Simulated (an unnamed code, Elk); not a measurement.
**unnamed-code LAPW against Elk on BiTe**

```yaml
crystal:
  lattice:
    - [0.00000, 3.23500, 3.23500]
    - [3.23500, 0.00000, 3.23500]
    - [3.23500, 3.23500, 0.00000]
  atoms:
    - { symbol: Bi, position: [0.00000, 0.00000, 0.00000] }
    - { symbol: Te, position: [0.50000, 0.50000, 0.50000] }
```

Atoms are numbered in the order listed.

The cell is COD entry 9008604, as deposited and not checked against the literature; nothing was relaxed.

No spin–orbit coupling, which matters for the heavy atoms here.

Methods: DFT, PBE, all-electron LAPW, scalar-relativistic (unnamed code); DFT, PBE, all-electron APW+lo, Dirac cores, scalar-relativistic bands (Elk 11.2.3 with local patches).

For LAPW: a Γ-centred 10×10×10 k mesh, Fermi–Dirac smearing of 0.08 eV, basis error target 0.5 meV/atom, no spin polarisation. Elk uses a Γ-centred 9×9×9 k mesh, Fermi–Dirac smearing of 0.0816 eV, R·Kmax = 8 on the mean sphere radius, lmax = 10.

Levels are in eV from the Fermi level of each run, named by the unnamed code's filling and matched by band index.

**Question.** Give the gap or its absence and band levels at some symmetry points as each program finds them.

**Answer.** Gap: none: with an odd electron count and no spin polarisation the bands can't all be full, a metal in this set-up (spin order or a larger cell could open a gap).
```tsv
quantity	unnamed code	Elk	difference
third level below zero at Γ (0.000, 0.000, 0.000)	-2.554	-2.538	+0.016
lowest empty level at Γ (0.000, 0.000, 0.000)	2.146	2.171	+0.025
third level below zero at X (0.500, 0.000, 0.500)	-5.666	-5.649	+0.017
highest filled level at X (0.500, 0.000, 0.500)	-4.022	-4.005	+0.017
lowest empty level at X (0.500, 0.000, 0.500)	2.240	2.263	+0.023
third empty level at X (0.500, 0.000, 0.500)	3.582	3.610	+0.028
third level below zero at L (0.500, 0.500, 0.500)	-0.824	-0.803	+0.021
highest filled level at L (0.500, 0.500, 0.500)	-0.631	-0.611	+0.020
lowest empty level at L (0.500, 0.500, 0.500)	7.310	7.365	+0.055
```

**Question.** How closely do the listed levels (all under 8 eV) agree, and where least?

**Answer.** On average within 25 meV; the largest difference is 55 meV, for the lowest empty level at L (0.500, 0.500, 0.500). Mesh, smearing or basis can differ between the runs, so the differences give a measure of numerical error and don't rank the programs.

Wall times with 2 atoms in the input: unnamed code, 11 s, on one thread (processor not recorded). Time covers all that its run computed. The unnamed code was a development build.
